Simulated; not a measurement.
## Calculated gradients around a point defect for AlP with Sb replacing P

Defect: Sb replacing P, neutral cell, 54 atoms; a supercell of AlP (zinc blende type, F-43m) built from a structure deposited in the COD, with the ions relaxed around the defect (PBE).

```cif
data_structure
_symmetry_space_group_name_H-M 'P 1'
_symmetry_Int_Tables_number 1
_cell_length_a 11.5633
_cell_length_b 11.5633
_cell_length_c 11.5633
_cell_angle_alpha 60.000
_cell_angle_beta 60.000
_cell_angle_gamma 60.000
_cell_volume 1093.28
loop_
_atom_site_label
_atom_site_type_symbol
_atom_site_fract_x
_atom_site_fract_y
_atom_site_fract_z
_atom_site_occupancy
Al1 Al 0.99335 0.99335 0.99335 1
Al2 Al 0.99335 0.99335 0.35329 1
Al3 Al 0.00005 0.00005 0.66662 1
Al4 Al 0.99335 0.35329 0.99335 1
Al5 Al 0.99939 0.33367 0.33367 1
Al6 Al 0.99939 0.33367 0.66660 1
Al7 Al 0.00005 0.66662 0.00005 1
Al8 Al 0.99939 0.66660 0.33367 1
Al9 Al 0.00005 0.66662 0.66662 1
Al10 Al 0.35329 0.99335 0.99335 1
Al11 Al 0.33367 0.99939 0.33367 1
Al12 Al 0.33367 0.99939 0.66660 1
Al13 Al 0.33367 0.33367 0.99939 1
Al14 Al 0.33333 0.33333 0.33333 1
Al15 Al 0.33367 0.33367 0.66660 1
Al16 Al 0.33367 0.66660 0.99939 1
Al17 Al 0.33367 0.66660 0.33367 1
Al18 Al 0.33305 0.66676 0.66676 1
Al19 Al 0.66662 0.00005 0.00005 1
Al20 Al 0.66660 0.99939 0.33367 1
Al21 Al 0.66662 0.00005 0.66662 1
Al22 Al 0.66660 0.33367 0.99939 1
Al23 Al 0.66660 0.33367 0.33367 1
Al24 Al 0.66676 0.33305 0.66676 1
Al25 Al 0.66662 0.66662 0.00005 1
Al26 Al 0.66676 0.66676 0.33305 1
Al27 Al 0.66676 0.66676 0.66676 1
Sb28 Sb 0.08333 0.08333 0.08333 1
P29 P 0.08389 0.08389 0.41924 1
P30 P 0.08389 0.08389 0.74632 1
P31 P 0.08389 0.41924 0.08389 1
P32 P 0.08328 0.41668 0.41668 1
P33 P 0.08389 0.41924 0.74632 1
P34 P 0.08389 0.74632 0.08389 1
P35 P 0.08389 0.74632 0.41924 1
P36 P 0.08303 0.75010 0.75010 1
P37 P 0.41924 0.08389 0.08389 1
P38 P 0.41668 0.08328 0.41668 1
P39 P 0.41924 0.08389 0.74632 1
P40 P 0.41668 0.41668 0.08328 1
P41 P 0.41668 0.41668 0.41668 1
P42 P 0.41688 0.41688 0.74979 1
P43 P 0.41924 0.74632 0.08389 1
P44 P 0.41688 0.74979 0.41688 1
P45 P 0.41688 0.74979 0.74979 1
P46 P 0.74632 0.08389 0.08389 1
P47 P 0.74632 0.08389 0.41924 1
P48 P 0.75010 0.08303 0.75010 1
P49 P 0.74632 0.41924 0.08389 1
P50 P 0.74979 0.41688 0.41688 1
P51 P 0.74979 0.41688 0.74979 1
P52 P 0.75010 0.75010 0.08303 1
P53 P 0.74979 0.74979 0.41688 1
P54 P 0.75010 0.75010 0.75010 1
```

Atoms are numbered from 1 in the order listed; like atoms form one site, named after its first atom.

The defect sits at fractional position (0.0833, 0.0833, 0.0833).

The numbers come from a DFT calculation (PBE, plane waves and PAW, scalar-relativistic, 420 eV cutoff, Γ-centred 2×2×2 k-points, Fermi–Dirac smearing 0.01 eV).

V_zz is the principal component of the electric field gradient with the largest magnitude, η = (V_xx − V_yy)/V_zz and C_Q = eQV_zz/h.

Moments used: Q(121Sb) = -543.0 mb; Q(27Al) = 146.6 mb. A dash for C_Q marks nuclei without such a moment.

**Question.** List the sites by distance from the defect with their parameters.

**Answer.** The run is not spin-polarised.

```
site  atoms alike  distance (Å)  to the next image (Å)  V_zz (10²¹ V/m²)     η  C_Q (MHz)
  Sb            1          0.00                  11.56              0.00     –          0
 Al1            4          2.55                   9.60              0.31  0.00       1.10
 P29           12          3.89                   7.67             -1.06  0.29          –
 Al5           12          4.52                   8.06             0.087  0.78      0.309
 P42            6          5.45                   8.62            -0.016  0.02          –
 Al3            6          5.94                   5.94              0.33  0.32       1.17
 P36            4          6.68                   6.68             0.081  0.00          –
Al14            1          7.08                   7.08              0.00     –          0
```

The nearest sites are listed, then the nearest (where missing) and the farthest of each element: 8 of 10 sites, with |V_zz| up to 0.066 on the others.

In the pure host every site is cubic and has no gradient, so all of these come from the defect and its images; values under about 0.05 can also be noise of the relaxation.

The impurity has 4 Al at 2.55 Å.

The defect repeats with the cell of 54 atoms, so it feels its images. Al3, P36 and Al14 lie about as near to a second image as to the first, so V_zz and η there (zeros too) aren't those beside a lone defect. The relaxation keeps the site symmetry -43m of the start, so the impurity can't leave its site; a start off the site could end lower. Without spin–orbit coupling (the program notes it for Sb) the gradients can shift by some per cent, and by up to a factor of two, as the program warns.

Cost: the run behind this (54 atoms in its input) needed 49 s on one thread of AMD EPYC 9R45 (Zen 5), with a peak memory of 1.8 GiB. The command was `dft run input.yaml --threads 1 --pin off --max-ram 3072MiB --backend cpu --events-out ev --progress --plain --runs-dir out`. The machine was shared with other jobs. The program was a development build.
